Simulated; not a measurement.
# Ca₂AlH₁₀ClO₈: field gradients at two levels of theory

Cell: a computed structure from the Materials Project (it need not be an observed phase), atoms as given.

```cif
data_structure
_symmetry_space_group_name_H-M 'P 1'
_symmetry_Int_Tables_number 1
_cell_length_a 5.7361
_cell_length_b 5.7361
_cell_length_c 16.3049
_cell_angle_alpha 100.266
_cell_angle_beta 100.266
_cell_angle_gamma 60.691
_cell_volume 457.72
loop_
_atom_site_label
_atom_site_type_symbol
_atom_site_fract_x
_atom_site_fract_y
_atom_site_fract_z
_atom_site_occupancy
Ca1 Ca 0.34513 0.84765 0.53846 1
Ca2 Ca 0.84765 0.34513 0.03846 1
Ca3 Ca 0.65429 0.15360 0.46156 1
Ca4 Ca 0.15360 0.65429 0.96156 1
Al5 Al 0.99972 0.50100 0.50001 1
Al6 Al 0.50100 0.99972 0.00001 1
H7 H 0.38073 0.40059 0.61881 1
H8 H 0.83897 0.88503 0.61808 1
H9 H 0.90349 0.33036 0.61846 1
H10 H 0.40059 0.38073 0.11881 1
H11 H 0.33036 0.90349 0.11846 1
H12 H 0.88503 0.83897 0.11808 1
H13 H 0.61547 0.59634 0.38131 1
H14 H 0.16245 0.11853 0.38097 1
H15 H 0.10529 0.66143 0.38235 1
H16 H 0.59634 0.61547 0.88131 1
H17 H 0.66143 0.10529 0.88235 1
H18 H 0.11853 0.16245 0.88097 1
H19 H 0.49013 0.72390 0.72214 1
H20 H 0.50402 0.99344 0.72220 1
H21 H 0.99344 0.50402 0.22220 1
H22 H 0.72390 0.49013 0.22214 1
H23 H 0.77419 0.99648 0.27792 1
H24 H 0.49153 0.00919 0.27769 1
H25 H 0.99648 0.77419 0.77792 1
H26 H 0.00919 0.49153 0.77769 1
Cl27 Cl 0.74991 0.24737 0.74999 1
Cl28 Cl 0.24737 0.74991 0.24999 1
O29 O 0.33015 0.46629 0.56399 1
O30 O 0.76999 0.83010 0.56344 1
O31 O 0.96631 0.26763 0.56317 1
O32 O 0.46629 0.33015 0.06399 1
O33 O 0.26763 0.96631 0.06317 1
O34 O 0.83010 0.76999 0.06344 1
O35 O 0.66979 0.53470 0.43676 1
O36 O 0.23055 0.17176 0.43604 1
O37 O 0.03569 0.73197 0.43661 1
O38 O 0.53470 0.66979 0.93676 1
O39 O 0.73197 0.03569 0.93661 1
O40 O 0.17176 0.23055 0.93604 1
O41 O 0.40963 0.89079 0.69547 1
O42 O 0.89079 0.40963 0.19547 1
O43 O 0.60636 0.09010 0.30458 1
O44 O 0.09010 0.60636 0.80458 1
```

Atoms are numbered from 1 in the order listed; like atoms form one site, named after its first atom.

First run. Method: Kohn–Sham DFT, PBE, plane waves and PAW, scalar-relativistic, 420 eV cutoff, Γ-centred 4×4×2 k-points, Fermi–Dirac smearing 0.02 eV.

| site | atom | V_zz (10²¹ V/m²) | η |
| --- | --- | --- | --- |
| Ca1 | 1 | 1.11 | 0.26 |
| Ca3 | 3 | 1.09 | 0.17 |
| Al | 5 | 0.18 | 0.42 |
| H9 | 9 | 4.23 | 0.02 |
| H19 | 19 | 3.77 | 0.13 |
| H20 | 20 | 3.70 | 0.13 |
| Cl | 27 | 4.74 | 0.62 |
| O29 | 29 | 12.64 | 0.27 |
| O30 | 30 | 12.58 | 0.31 |
| O31 | 31 | 12.62 | 0.28 |
| O36 | 36 | 12.59 | 0.29 |
| O37 | 37 | 12.63 | 0.29 |
| O41 | 41 | -15.31 | 0.80 |
| O43 | 43 | -15.29 | 0.80 |

Second run. The same atoms and settings, except that the functional is r2SCAN and the cutoff is 500 eV.

(1) Given the first result, estimate the second.

## Answers

(1) 

```
site  atom    V_zz     η  change of V_zz
 Ca1     1    1.10  0.26           -0.01
 Ca3     3    1.08  0.17           -0.01
  Al     5    0.20  0.35           +0.02
  H9     9    4.15  0.02           -0.08
 H19    19    3.69  0.13           -0.08
 H20    20    3.62  0.13           -0.08
  Cl    27    4.34  0.62           -0.40
 O29    29   13.08  0.26           +0.44
 O30    30   13.02  0.31           +0.44
 O31    31   13.06  0.27           +0.44
 O36    36   13.02  0.29           +0.43
 O37    37   13.08  0.29           +0.45
 O41    41  -15.71  0.79           -0.40
 O43    43  -15.70  0.79           -0.41
```

The largest change of V_zz is on O37, from 12.63 to 13.08. In per cent, |V_zz| changes by -1 on Ca, -2 on H, -8 on Cl, +3 to +4 on O (all sites that start above 0.5). The table leaves out 5 of the 19 sites, with |V_zz| up to 4.21; their tensors move by 0.09 at most along any direction. The statements above cover all sites.

The lattice is static: at room temperature water may turn and average the couplings of its hydrogen.
For the second run: The largest force is 0.6 eV/Å, so the atoms aren't at the calculated equilibrium and relaxing them would move these values. With these PAW files V_zz is typically within 2 to 3 % of all-electron values, but misses above 10 % occur on Al.

Run times: of two timed runs behind this (inputs of 44 atoms), the shorter took 1.7 min of wall time and the longer 3.5 min, on one thread of Intel Xeon Platinum 8259CL (Skylake/Cascade Lake). Launch command: `dft run input.yaml --threads 1 --pin off --max-ram 2560MiB --backend cpu --events-out ev --progress --plain --runs-dir out`. The hosts were shared with other jobs. The program was a development build.
